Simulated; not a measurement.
A run of the program is set up as follows.

input.yaml

```yaml
crystal:
  lattice:
    - [2.1583991894, 1.246152353, 8.2915284248]
    - [-2.1583991894, 1.246152353, 8.2915284248]
    - [0.0, -2.492304706, 8.2915284248]
  atoms:
    - { symbol: Bi, position: [0.607435, 0.607435, 0.607435] }
    - { symbol: Te, position: [0.19482, 0.19482, 0.19482] }
    - { symbol: Te, position: [0.022723, 0.022723, 0.022723] }
    - { symbol: Te, position: [0.776523, 0.776523, 0.776523] }
kpoints:
  mp_grid: { grid: [7, 7, 7] }
scf:
  occupations: { method: fermi_dirac, width: 0.05 }
hamiltonian:
  xc: pbesol
  pseudopotentials: { kind: all_electron, lapw: { basis_error: 0.001 } }
output:
  forces: true
  stress: true
  eigenvalues: true
  populations: true
```

Potentials or basis: all-electron LAPW, scalar-relativistic.

The run is started by

```console
$ dft run input.yaml --threads 2 --pin off --max-ram 8192MiB --backend cpu --events-out ev --progress --plain --runs-dir out
```

Q: Predict the band gap on the k mesh.

A: None (metal or under the smearing width).

Q: Estimate the largest force.

A: 0.081 eV/Å.

Q: Estimate the pressure.

A: -2.5 GPa.

Forces on the atoms (eV/Å):
```
Bi   0.000  0.000 -0.034
Te   0.000  0.000  0.081
Te   0.000  0.000 -0.031
Te   0.000  0.000 -0.016
```

Caveat: spin-orbit coupling is left out, which moves the levels of the heavy elements.

The PBEsol single point behind this (4 atoms in its input) took 65 s on 2 threads of Arm Neoverse V1, with a peak memory of 0.62 GiB. The host was shared with other jobs. The program was a development build.
